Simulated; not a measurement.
This input for MoTe₂ was spoiled on purpose:

```yaml
crystal:
  lattice:
    - [3.558566464708, 2.88675880234e-11, 0.0]
    - [-1.779283232379, 3.081808959478, 0.0]
    - [0.0, 0.0, 15.170057505]
  atoms:
    - { symbol: Te, position: [0.3333333333333, 0.6666666666667, 0.6307825715] }
    - { symbol: Te, position: [0.6666666666667, 0.3333333333333, 0.1307825715] }
    - { symbol: Te, position: [0.3333333333333, 0.6666666666667, 0.8692174285] }
    - { symbol: Te, position: [0.6666666666667, 0.3333333333333, 0.3692174285] }
    - { symbol: Mo, position: [0.3333333333333, 0.6666666666667, 0.25], spin: 2.0, spin_axis: [0.0, 0.0, 1.0] }
    - { symbol: Mo, position: [0.6666666666667, 0.3333333333333, 0.75], spin: 2.0, spin_axis: [0.0, 0.0, 1.0] }
basis:
  ecutwfc: 420
  ecutrho_ratio: 4
kpoints:
  mp_grid: { grid: [8, 8, 2] }
hamiltonian:
  xc: pbe
scf:
  occupations: { method: gaussian, width: 0.05 }
  max_iter: 2.5
output:
  forces: true
  stress: true
magnetization:
  noncollinear: true
  spin_orbit: true
```

Launched as:
```sh
dft run input.yaml --threads 4 --pin off --max-ram 7168MiB --backend cpu --events-out ev --progress --plain --runs-dir out
```

Question: What is wrong with it?

Answer: A value of the wrong type. Against the sound input: scf.max_iter: 2.5.

What the program printed:

```
Error: YAML parse error: error: line 22 column 13: invalid u64
  --> <input>:22:13
   |
```

The input was refused before any iteration. Cost: 0.02 s on 4 threads of Arm Neoverse V2, with other jobs on the host, peak memory 0.021 GiB. The run before the change (PBE with spin–orbit coupling, 420 eV, 8×8×2 mesh) gave:

```tsv
run	P (GPa)	gap on the mesh (eV)	cell moment (μB)	largest force component (eV/Å)
sound	0.0	1.04	0.00	0.004
```

The two runs also differ in their start: the sound one had the moments 0.00, 0.00, 0.00, 0.00, 0.05, 0.05 μB typed, and went on from the state of an earlier run.

The chain of runs began from a cell as deposited in COD, expanded in volume. The relaxation kept the space group but changed the cell's proportions, one axis by 5 % at equal volume, so the results may not describe the measured structure. The database's entry of this formula in the relaxed cell's space group, P6_3/mmc, has axes of 3.518 × 3.518 × 13.974 Å and 24.96 Å³/atom (1963), the relaxed one 3.559 × 3.559 × 15.170 Å and 27.73.

Of that run: Semilocal functionals underestimate band gaps, commonly by a third or more. The starting moments died out; a magnetic state reached from other starts isn't excluded. The structure is built of weakly bound layers, and this functional has no dispersion term, so their spacing and all that hangs on it (volume, the soft elastic constants, low modes, dielectric constants) are poorly given.
